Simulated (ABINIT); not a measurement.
Here is an ABINIT 10.8.3 (patched build) calculation.

File run.abi:

```
# Datasets: ground state, then fixed potential
ndtset 2

# Pseudopotentials
pp_dirpath "./"
pseudos "Hf.GGA_PBE-JTH.xml, S.GGA_PBE-JTH.xml"

# Structure
acell 9.7018756789 6.8009059647 17.3270806465
rprim
     1.0000000000     0.0000000000     0.0000000000
     0.0000000000     1.0000000000     0.0000000000
    -0.1315159004     0.0000000000     0.9913140612
ntypat 2
znucl 72 16
natom 8
typat 1 1 2 2 2 2 2 2
xred
     0.7144151500     0.2500000000     0.3486404600
     0.2855848500     0.7500000000     0.6513595400
     0.4728427800     0.7500000000     0.1780485500
     0.5271572200     0.2500000000     0.8219514500
     0.7622976400     0.7500000000     0.5519010100
     0.2377023600     0.2500000000     0.4480989900
     0.1242709600     0.2500000000     0.8218152200
     0.8757290400     0.7500000000     0.1781847800
chkprim 0
chksymtnons 0
tolsym 1.0e-6

# Plane-wave basis
ecut 20.0
pawecutdg 40.0
pawxcdev 0

# Exchange and correlation
ixc -116133

# Bands and occupations
occopt 3
tsmear 0.05 eV

# SCF cycle
nstep 100

# Output
iomode 3
prtwf 0
prteig 0
prtebands 0
enunit 1
prtden1 1
prtvha1 1
prtvclmb1 1
prtpot1 1

# Dataset 1
kptopt1 1
ngkpt1 5 7 3
nshiftk1 1
shiftk1 0.0 0.0 0.0
nband1 36
tolvrs1 1.0e-9

# Dataset 2: bands along G-Y-H-C-E-M1-A-X-H1
iscf2 -2
getden2 1
nband2 42
nbdbuf2 4
tolwfr2 1.0e-11
kptopt2 -8
ndivsm2 5
prteig2 1
prtvol2 -3
kptbounds2
     0.0000000000     0.0000000000     0.0000000000
     0.0000000000     0.0000000000     0.5000000000
    -0.4713328177     0.0000000000     0.6107071406
    -0.5000000000     0.0000000000     0.5000000000
    -0.5000000000     0.5000000000     0.5000000000
    -0.5286671823     0.5000000000     0.3892928594
    -0.5000000000     0.5000000000     0.0000000000
    -0.5000000000     0.0000000000     0.0000000000
    -0.5286671823     0.0000000000     0.3892928594
```

Potentials or basis: JTH PAW PBE v2.0.

The run is started by

```sh
$ abinit run.abi > log 2>&1
```

Question: Predict the largest force.

Answer: 0.308 eV/Å.

Question: Estimate the band gap on the k mesh.

Answer: 1.01 eV, indirect (least direct gap 1.04 eV).

Question: Predict the band gap along the path.

Answer: 1.01 eV, indirect (least direct gap 1.04 eV).

Levels at the corners of the path, in eV from the valence-band top:
| point | band 27 | band 28 | band 29 | band 30 | band 31 | band 32 | band 33 | band 34 |
| --- | --- | --- | --- | --- | --- | --- | --- | --- |
| Γ | -0.42 | -0.28 | -0.12 | 0.00 | 1.08 | 1.75 | 3.74 | 3.81 |
| Y | -0.37 | -0.29 | -0.17 | -0.03 | 1.01 | 1.82 | 3.71 | 3.83 |
| H | -1.01 | -0.47 | -0.23 | -0.21 | 1.45 | 1.58 | 1.80 | 1.91 |
| C | -1.03 | -0.56 | -0.25 | -0.22 | 1.42 | 1.60 | 1.81 | 1.87 |
| E | -1.56 | -1.56 | -1.08 | -1.08 | 1.79 | 1.79 | 3.60 | 3.60 |
| M1 | -1.55 | -1.55 | -1.07 | -1.07 | 1.82 | 1.82 | 3.54 | 3.54 |
| A | -1.62 | -1.62 | -0.98 | -0.98 | 1.78 | 1.78 | 3.52 | 3.52 |
| X | -0.62 | -0.23 | -0.20 | -0.16 | 1.42 | 1.61 | 1.78 | 1.85 |
| H1 | -1.01 | -0.47 | -0.23 | -0.21 | 1.45 | 1.58 | 1.80 | 1.91 |

Caveat: the PAW data sets were made with another functional, which shifts forces and pressure a little; spin-orbit coupling is left out, which moves the levels of the heavy elements.

**What was measured.**

From “Insulator-to-superconductor transition in quasi-one-dimensional HfS3 under pressure”, 2021, arxiv:2111.02060, for a bulk crystal of HfS3: band gap 2.45 eV (optical).

Against the measured gap of HfS3, 2.45 eV (optical; “Insulator-to-superconductor transition in quasi-one-dimensional HfS3 under pressure”, 2021, arxiv:2111.02060), the calculated 1.01 eV is off by -1.44 eV. So large a miss can be the level of theory's own, or it may mean another phase, state or a wrong row. Spin-orbit coupling on Hf is left out. The value is that of PBEsol, without temperature or zero-point motion. Semilocal functionals fall short of measured gaps as a rule. The cell is a database's relaxed one, not the measured one, which moves gaps too.

Run time: the PBEsol band structure behind this (8 atoms in its input) needed 31 min on one thread of Arm Neoverse V1. The host was shared, so the time is rough.
